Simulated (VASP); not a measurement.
**Fe: density of states with r2SCAN+D3(BJ)+U**

The system is Fe.

```xyz
2
Lattice="2.8860 0.0000 0.0000 0.0000 2.8860 0.0000 0.0000 0.0000 2.8860" Properties=species:S:1:pos:R:3 pbc="T T T"
Fe    0.0000    0.0000    0.0000
Fe    1.4430    1.4430    1.4430
```

* Program: VASP 6.6.1
* Task: density of states
* Functional: r2SCAN
* Dispersion: D3(BJ)
* Potentials or basis: VASP PAW PBE potentials, release 64 (Fe)
* Cutoff: 500 eV
* k mesh: 9 × 9 × 9
* Occupations: tetrahedron
* Spin: collinear spin, ferrimagnetic start
* Starting moments: [3.0, -1.5] μB
* Hubbard terms: Fe d U = 8 eV
* Supercell matrix: [0, 1, 1, 1, 0, 1, 1, 1, 0]
* Further INCAR settings: ALGO = Normal; EDIFF = 1e-06; AMIX = 0.6

```json
{
 "Pressure": "28.2 GPa",
 "Band gap on the k mesh": "none (metal or under the smearing width)",
 "Net moment": "0.21 μB per cell",
 "Site moments": "Fe +3.45, -3.14 μB",
 "Valence electrons inside the program's atomic spheres": "Fe 7.21, 7.50",
 "Dispersion energy per atom": "-0.158 eV"
}
```

Levels at points of the mesh, in eV from the Fermi level:
Spin up:
| k point | band 6 | band 7 | band 8 | band 9 | band 10 | band 11 |
| --- | --- | --- | --- | --- | --- | --- |
| (0.00, 0.00, 0.00) | -7.21 | -3.67 | -3.66 | 6.40 | 6.40 | 6.41 |
Spin down:
```tsv
k point	band 6	band 7	band 8	band 9	band 10	band 11
(0.00, 0.00, 0.00)	-5.90	0.78	0.78	0.78	2.82	2.82
```

States per cell in windows of 1 eV (zero at the Fermi level; states under -8 eV left out):
```csv
from (eV),up,down,Fe2_d_down,Fe1_d_down,Fe2_d_up,Fe1_d_up,Fe1_p_up,Fe2_p_down
-8.0,2.39,0.96,0.65,0.02,0.03,2.26,0.01,0.02
-7.0,0.16,3.06,2.67,0.12,0.01,0.06,0.01,0.02
-6.0,0.18,1.00,0.81,0.03,0.02,0.03,0.02,0.03
-5.0,0.20,0.48,0.30,0.02,0.05,0.02,0.02,0.03
-4.0,1.33,0.29,0.07,0.06,0.93,0.13,0.03,0.03
-3.0,0.73,0.30,0.05,0.12,0.48,0.05,0.04,0.04
-2.0,0.24,0.74,0.10,0.36,0.13,0.01,0.02,0.10
-1.0,0.17,0.95,0.07,0.68,0.07,0.00,0.03,0.07
0.0,0.48,1.22,0.11,0.95,0.18,0.02,0.11,0.04
1.0,0.39,0.52,0.08,0.29,0.15,0.03,0.08,0.03
2.0,0.33,0.94,0.13,0.58,0.14,0.03,0.06,0.02
3.0,0.30,0.35,0.06,0.19,0.15,0.03,0.05,0.01
4.0,0.60,0.08,0.02,0.04,0.37,0.06,0.05,0.00
5.0,1.27,0.06,0.00,0.05,0.89,0.16,0.04,0.00
6.0,0.71,0.91,0.01,0.74,0.47,0.11,0.01,0.05
7.0,0.28,0.50,0.06,0.21,0.09,0.09,0.01,0.05
```

Eigenvalues of the final occupation matrices:
| site | spin | trace | eigenvalues |
| --- | --- | --- | --- |
| site 1 d | 1 | 4.85 | 0.96 0.96 0.96 0.98 0.98 |
| site 1 d | 2 | 1.41 | 0.02 0.02 0.45 0.45 0.45 |
| site 2 d | 1 | 1.79 | 0.03 0.03 0.03 0.86 0.86 |
| site 2 d | 2 | 4.71 | 0.92 0.92 0.92 0.97 0.97 |

Run time: 3.5 min on 1 thread of Intel(R) Xeon(R) Platinum 8375C CPU @ 2.90GHz (Ice Lake), on a shared host, peak memory 0.17 GiB.

Caveat: the pressure on the cell as given is tens of GPa; the PAW data sets were made with another functional, which shifts forces and pressure a little; pairwise dispersion overbinds metals, which lowers pressure and volume; the U is typed as a test and isn't derived for this compound; tetrahedron occupations give inexact forces and stress in metals. The state reached can hang on the start; a lower one may exist.
